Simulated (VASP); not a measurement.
HgS:

```
CELL_PARAMETERS angstrom
0.00000 2.92585 2.92585
2.92585 0.00000 2.92585
2.92585 2.92585 0.00000
ATOMIC_POSITIONS crystal
Hg 0.00000 0.00000 0.00000
S 0.75000 0.75000 0.75000
```

Measurements of this composition are mostly on another form, of space group No. 152.

| Item | Value |
| --- | --- |
| Program | VASP 6.6.1 |
| Task | relaxation of cell and atoms |
| Functional | PBE |
| Potentials or basis | VASP PAW PBE potentials, release 64 (Hg, S) |
| Cutoff | 600 eV |
| k mesh | 6 × 6 × 6 |
| Occupations | fermi-dirac, width 0.05 eV |
| Spin | no spin polarisation |

At the start: pressure 4.7 GPa; volume 25.05 Å³/atom.

Task: How do energy, volume and symmetry change on relaxing?

Result: Over 3 steps the energy falls by 26.8 meV/atom and the volume is 27.02 Å³/atom (+7.9 %); space group F-43m (No. 216, to 0.05 Å).

The path:
```tsv
step	energy change (eV)	largest force (eV/Å)	pressure (GPa)	volume (Å³)
1	0.0000	0.0000	4.67	50.09
2	-0.0475	0.0000	-1.38	55.57
3	-0.0537	0.0000	0.03	54.05
```

Final structure:
```
Hg S
1.0
     0.00000    3.00083    3.00083
     3.00083    0.00000    3.00083
     3.00083    3.00083    0.00000
Hg S
1 1
Direct
  0.00000 0.00000 0.00000
  0.75000 0.75000 0.75000
```

Run time: the PBE cell relaxation behind this (2 atoms in its input) took 43 s of wall time on one MPI rank of AMD EPYC 9R14 (Zen 4). Command: `mpirun -np 1 vasp_std > vasp.out`. The host was shared with other jobs, which can slow a run.
